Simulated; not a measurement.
## MoPt: the effect of functional

MoPt:

```xyz
2
Lattice="2.8586 0.0000 0.0000 -1.4293 2.4756 0.0000 0.0000 0.0000 4.5867" Properties=species:S:1:pos:R:3 pbc="T T T"
Pt    0.0000    1.6504    2.2933
Mo    1.4293    0.8252    0.0000
```

The cell comes from a database or a generator and needn't be the stable form of this composition.

The cell isn't the ideal one: volume scaled by 1.04.

Alike in all runs:

| Item | Value |
| --- | --- |
| Program | unnamed code |
| Task | single point |
| Potentials or basis | all-electron LAPW, scalar-relativistic |
| Cutoff | 252 eV (chosen from the basis error) |
| Basis error allowed | 0.001 eV/atom |
| k mesh | 11 × 11 × 6 |
| Occupations | fermi-dirac, width 0.05 eV |
| Spin | no spin polarisation |

| functional | pressure (GPa) |
| --- | --- |
| LDA | ? |
| PBEsol | -19.5 |
| r2SCAN | -15.5 |

**Question.** What does the run with functional LDA give?

**Answer.** Pressure -23.9 GPa.

Time and hardware: 3 timed runs behind this (inputs of 2 atoms) needed 92 s to 1.8 min of wall time each, on one thread of Intel Xeon at 2.5 GHz (Skylake/Cascade Lake). The hosts were shared, so the times are rough. The program was a development build.
